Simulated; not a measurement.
A relaxation computed with an electronic-structure code, from input to last step.

```yaml
crystal:
  lattice:
    - [3.4947478625, 0.0, 0.0]
    - [-1.7473739313, 3.0265404288, 0.0]
    - [0.0, 0.0, 18.882883893]
  atoms:
    - { symbol: W, position: [0.3333333333, 0.6666666667, 0.0] }
    - { symbol: Te, position: [0.6666666667, 0.3333333333, 0.9040464977] }
    - { symbol: Te, position: [0.6666666667, 0.3333333333, 0.0959535023] }
basis:
  ecutwfc: 420
kpoints:
  mp_grid: { grid: [12, 12, 2] }
hamiltonian:
  xc: pbesol
scf:
  occupations: { method: gaussian, width: 0.02 }
output:
  forces: true
  stress: true
  eigenvalues: true
relax:
  adjacent_minimum: "off"
  f_tol: 0.01
  max_steps: 60
  cell: { stress_tol: 0.1 }
```

```bash
dft run input.yaml --threads 1 --pin off --max-ram 2560MiB --backend cpu --events-out ev --progress --plain --runs-dir out
```

Theory: DFT PBEsol, scalar-relativistic, plane waves, PAW.

Of 4 frames 3 are shown, positions in Å and forces in eV/Å; the SCF threshold varies from step to step. Steps run on the plane waves of an earlier cell, with a Pulay correction in the pressure. The basis is chosen afresh for the last frame, the zero of the energies, and at times for earlier ones too; energy and pressure step there, also at an unchanged geometry. The mark taken_back stands on steps that the optimiser undid.

```xyz
3
Lattice="3.4947 0.0000 0.0000 -1.7474 3.0265 0.0000 0.0000 0.0000 18.8829" Properties=species:S:1:pos:R:3:forces:R:3 pbc="T T T" step=1 free_energy_over_end_meV_per_atom=0.00 pressure_GPa=-0.02
W     0.0000    2.0177    0.0000    0.0000    0.0000    0.0000
Te    1.7474    1.0088   17.0710    0.0000    0.0000    0.0135
Te    1.7474    1.0088    1.8119    0.0000    0.0000   -0.0135
3
Lattice="3.4959 0.0000 0.0000 -1.7480 3.0276 0.0000 0.0000 0.0000 18.8819" Properties=species:S:1:pos:R:3:forces:R:3 pbc="T T T" step=2 free_energy_over_end_meV_per_atom=0.05 pressure_GPa=0.07 taken_back
W     0.0000    2.0184    0.0000    0.0000    0.0000    0.0000
Te    1.7480    1.0092   17.0743    0.0000    0.0000   -0.0430
Te    1.7480    1.0092    1.8076    0.0000    0.0000    0.0430
3
Lattice="3.4952 0.0000 0.0000 -1.7476 3.0269 0.0000 0.0000 0.0000 18.8825" Properties=species:S:1:pos:R:3:forces:R:3 pbc="T T T" step=4 free_energy_over_end_meV_per_atom=0.00 pressure_GPa=0.00
W     0.0000    2.0180    0.0000    0.0000    0.0000    0.0000
Te    1.7476    1.0090   17.0717    0.0000    0.0000    0.0001
Te    1.7476    1.0090    1.8108    0.0000    0.0000   -0.0001
```

It took 63 s on 1 thread of Oxide Virtual Turin-like Processor (Zen 5), with other jobs on the host, peak memory 0.54 GiB.

Spin–orbit coupling is left out, which can shift energies with elements as heavy as these. The cell holds layers, and where no dispersion correction was added their binding is poorly described.